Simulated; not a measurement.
Clean, relaxed (001) surface of NbAs₂, space group C2/m (No. 12) (top face towards +c; atoms held fixed, by place in the list: 1, 2, 3, 4, 5, 6):

```xyz
12
Lattice="3.4107 0.0000 0.0000 -1.7054 4.7174 0.0000 0.0000 0.0000 30.3182" Properties=species:S:1:pos:R:3 pbc="T T T"
As    0.0625    2.6384    8.5000
Nb    1.7679    1.8002   10.3895
As    1.7679    4.4872   10.9998
As    0.0625    2.3848   12.4638
Nb    1.7679    0.3543   13.0741
As    1.7679    4.2335   14.9636
As    1.7674    1.7782   15.3667
Nb    0.0635    0.9278   17.2468
As    0.0636    3.6206   17.8626
As    1.7671    1.4613   19.3939
Nb    1.7672    4.1357   19.9358
As    0.0606    2.5697   21.3315
```

Level of theory: DFT PBE, scalar-relativistic, plane waves, PAW. Plane waves to 420 eV, a k mesh through Γ of 9×6×1 on the computed 12-atom cell and Gaussian smearing (0.10 eV); no spin polarisation. The cell repeats along c with a dipole correction in the vacuum.

The adsorption energy is E(slab + adsorbate) − E(slab) − E(free adsorbate, spin-polarised where open-shell). With the adsorbate the cell is lengthened along c to keep the vacuum.

Q: H (atom) is put at the hollow (As-As-As) at (0.62, 0.21), 0.5 Å under the top layer site, one adsorbate per 16.1 Å². What structure does it relax to?

A: E_ads = -2.36 eV. Contacts: H–As 1.66 Å, H–Nb 2.05 Å.

```xyz
13
Lattice="3.4107 0.0000 0.0000 -1.7054 4.7174 0.0000 0.0000 0.0000 32.3182" Properties=species:S:1:pos:R:3 pbc="T T T"
As    0.0625    2.6384    8.5000
Nb    1.7679    1.8002   10.3895
As    1.7679    4.4872   10.9998
As    0.0625    2.3848   12.4638
Nb    1.7679    0.3543   13.0741
As    1.7679    4.2335   14.9636
As    1.7659    1.7833   15.3563
Nb    0.0573    0.9356   17.2506
As    0.0640    3.6218   17.8563
As    1.7379    1.5146   19.3280
Nb    1.7247    4.2017   19.9278
As    0.2171    3.2202   21.7232
H     2.7260   -0.0425   21.7938
```

Each end is the local minimum or symmetric point that its start leads to.

The adsorbed runs have no spin polarisation, so weakly bound open-shell ends lie too high.

Wall-clock times, where recorded: PBE single point, 23 s on one thread (processor not recorded); PBE cell relaxation (6 atoms), 90 s on 2 threads of Intel Xeon 6975P-C (Granite Rapids); PBE relaxation (3 runs, 12 to 13 atoms), 8.4 to 23 min each on 4 threads of Arm Neoverse V2. Launch command of the longest: `dft run input.yaml --threads 4 --pin off --max-ram 10240MiB --backend cpu --events-out ev --progress --plain --runs-dir out`. Each time covers all that its run computed. Some hosts were shared, so the times are rough. The program was a development build.
